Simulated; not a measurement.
The system is CoPS3.

```
Co S P
1.0
     2.88521   -4.99643    0.00000
     2.88521    4.99643    0.00000
    -1.92947    0.00000    6.58267
Co S P
2 6 2
Direct
  0.66672 0.33328 0.50000
  0.33328 0.66672 0.50000
  0.92730 0.57261 0.28261
  0.42739 0.07270 0.71739
  0.71890 0.71890 0.71815
  0.28110 0.28110 0.28185
  0.57261 0.92730 0.28261
  0.07270 0.42739 0.71739
  0.94434 0.94434 0.33568
  0.05566 0.05566 0.66432
```

The cell is a database's computed one.

Alike in all runs: program unnamed; functional PBEsol; potentials or basis built-in PAW; cutoff 420 eV (not typed: the program's choice for these potentials); k mesh 5 × 5 × 4; occupations fermi-dirac, width 0.05 eV.

The same cell was started in several ways:

```tsv
start	free energy over the lowest (meV/atom)	net moment (μB)	site or absolute moments (μB)	gap
collinear spin, ferromagnetic start of up to 1.5 μB; fixed moment 3	23.3	3.00	Co +1.18; S +0.03; P +0.03	-
collinear spin, ferromagnetic start of up to 4 μB; fixed moment 8	339.5	8.00	Co +2.41; S +0.23; P +0.12	-
collinear spin, ferromagnetic start of up to 3 μB; fixed moment 6	109.7	6.00	Co +2.16; S +0.13; P +0.03	-
collinear spin, ferromagnetic start of up to 2.5 μB; fixed moment 5	76.5	5.00	Co +1.88; S +0.09; P +0.03	-
collinear spin, ferromagnetic start of up to 1 μB; fixed moment 2	0.0	2.00	Co +0.78; S +0.02; P +0.03	-
collinear spin, ferromagnetic start of up to 0.5 μB; fixed moment 1	2.1	1.00	Co +0.40; S +0.01; P +0.02	-
collinear spin, ferromagnetic start of up to 2 μB; fixed moment 4	49.4	4.00	Co +1.55; S +0.06; P +0.03	-
collinear spin, program default start; fixed moment 0	3.7	0.00	-	-
```

All polarised runs hold their moment fixed, so the table maps the energy against it. A still lower state may exist.

Caveats: the total moment is fixed, so each spin has its own Fermi level.

Run times: 8 timed runs behind this (PBEsol single point; inputs of 10 atoms) took 6.8 to 18 s of wall time each (median 15 s), on 4 threads of Arm Neoverse V2. Launch command: `dft run input.yaml --threads 4 --pin off --max-ram 11264MiB --backend cpu --events-out ev --progress --plain --runs-dir out`. The hosts were shared, and the program was a development build.
